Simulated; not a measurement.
Wanted: the native input for a run.

```
Task                : single point
Functional          : HSE06
Potentials or basis : all-electron PAW datasets made for the crystal
Cutoff              : 270 eV (chosen from the basis error)
k mesh              : 6 × 6 × 6
Occupations         : fermi-dirac, width 0.05 eV
Spin                : no spin polarisation
```

The system is CaS (Oldhamite).

```xyz
2
Lattice="0.0000 2.8430 2.8430 2.8430 0.0000 2.8430 2.8430 2.8430 0.0000" Properties=species:S:1:pos:R:3 pbc="T T T"
Ca    0.0000    0.0000    0.0000
S     2.8430    2.8430    2.8430
```

The input as run:

input.yaml

```yaml
crystal:
  lattice:
    - [0.0, 2.843, 2.843]
    - [2.843, 0.0, 2.843]
    - [2.843, 2.843, 0.0]
  atoms:
    - { symbol: Ca, position: [0.0, 0.0, 0.0] }
    - { symbol: S, position: [0.5, 0.5, 0.5] }
kpoints:
  mp_grid: { grid: [6, 6, 6] }
scf:
  occupations: { method: fermi_dirac, width: 0.05 }
hamiltonian:
  xc: hse06
  pseudopotentials: { kind: all_electron, datasets: crystal }
output:
  forces: true
  stress: true
```

Potentials or basis: all-electron PAW datasets made for the crystal.

Command:

```console
$ dft run input.yaml --threads 2 --pin off --max-ram 8192MiB --backend cpu --events-out ev --progress --plain --runs-dir out
```

Results of the run:

| Item | Value |
| --- | --- |
| Pressure | 0.4 GPa |
| Band gap on the k mesh | 3.40 eV, indirect (least direct gap 4.31 eV) |

Run time: 82 s on 2 threads of AMD EPYC 7R43 64-Core Processor (Zen 3), with other jobs on the host, peak memory 0.76 GiB.
